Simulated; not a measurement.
These are results of an electronic-structure code, DFT PBE, scalar-relativistic, plane waves, PAW, and for the lanthanide a 4f-in-core norm-conserving potential, not measurements. All cells share a 660 eV cutoff and Γ-centred k meshes spaced at most about 0.3 Å⁻¹ (about 0.25 or finer for metals, 2π included). No spin polarisation.

Temperature and zero-point effects are left out.

Two forms of PrSi were relaxed alike.

A.

```
CELL_PARAMETERS angstrom
0.00000 3.03650 3.03650
3.03650 0.00000 3.03650
3.03650 3.03650 0.00000
ATOMIC_POSITIONS crystal
Pr 0.50000 0.50000 0.50000
Si 0.00000 0.00000 0.00000
```

B.

```
CELL_PARAMETERS angstrom
3.89824 0.00000 0.00000
-1.94912 3.37598 0.00000
0.00000 0.00000 4.22114
ATOMIC_POSITIONS crystal
Pr 0.66667 0.33333 0.50000
Si 0.33333 0.66667 0.00000
```

Question: Which is lower in energy, and by how much?

Answer: A is lower, by 242 meV/atom. A has the rock salt type, space group Fm-3m (No. 225), 28.0 Å³/atom and no gap on its mesh; B has the tungsten carbide type, space group P-6m2 (No. 187), 27.8 Å³/atom and no gap. In A, Pr is surrounded by 6 Si at 3.04 Å; Si has 6 Pr at 3.04 Å. In B, Pr is surrounded by 6 Si at 3.09 Å; Si has 6 Pr at 3.09 Å. Both come from invented guesses. The lowest form computed isn't among them: it has the FeB type, space group Pnma (No. 62), 24.7 Å³/atom, is reached from a Materials Project cell and lies 0.33 eV/atom below the best shown.

Cells relaxed within their symmetry can be saddle points. Some candidate types were left out of the draw beforehand, so a known form may be missing.

The lanthanide is trivalent by construction, without f bands, f moments or other valences.
